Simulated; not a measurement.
**BiBrO: the effect of functional**

The system is BiBrO.

```
Bi Br O
1.0
     3.91600    0.00000    0.00000
     0.00000    3.91600    0.00000
     0.00000    0.00000    8.07700
Bi Br O
2 2 2
Cartesian
  1.9580 0.0000 6.8331
  0.0000 1.9580 1.2439
  1.9580 0.0000 2.8027
  0.0000 1.9580 5.2743
  1.9580 1.9580 0.0000
  0.0000 0.0000 0.0000
```

Alike in all runs:

* Program: an electronic-structure code
* Task: band structure
* Potentials or basis: built-in PAW
* k mesh: 7 × 7 × 4
* Occupations: fermi-dirac, width 0.05 eV
* Spin: no spin polarisation

| functional | cutoff | gap on the mesh (eV) | pressure (GPa) | largest force (eV/Å) |
| --- | --- | --- | --- | --- |
| LDA | 420 eV (not typed: the program's choice for these potentials) | 2.05 | -2.6 | 0.19 |
| PBEsol | 420 eV (not typed: the program's choice for these potentials) | 2.08 | 0.0 | 0.16 |
| r2SCAN | 500 eV (not typed: the program's choice for these potentials) | ? | ? | ? |

Question: What does the run with functional r2SCAN give?

Answer: gap on the mesh 2.56 eV; pressure 1.5 GPa; largest force 0.09 eV/Å.

Caveats: spin-orbit coupling is left out, which as a rule narrows the gap of such compounds by several tenths of an eV; the PAW data sets come from PBE, with cores solved anew for the run's functional, which leaves a small shift of forces and pressure.

Wall-clock times with 6 atoms in the input: PBEsol band structure, 14 s; LDA band structure, 19 s; r2SCAN band structure, 25 s. They ran on 2 threads of Intel Xeon Platinum 8259CL (Skylake/Cascade Lake). The times give a sense of scale, and aren't a controlled comparison. The hosts were shared, and the program was a development build.
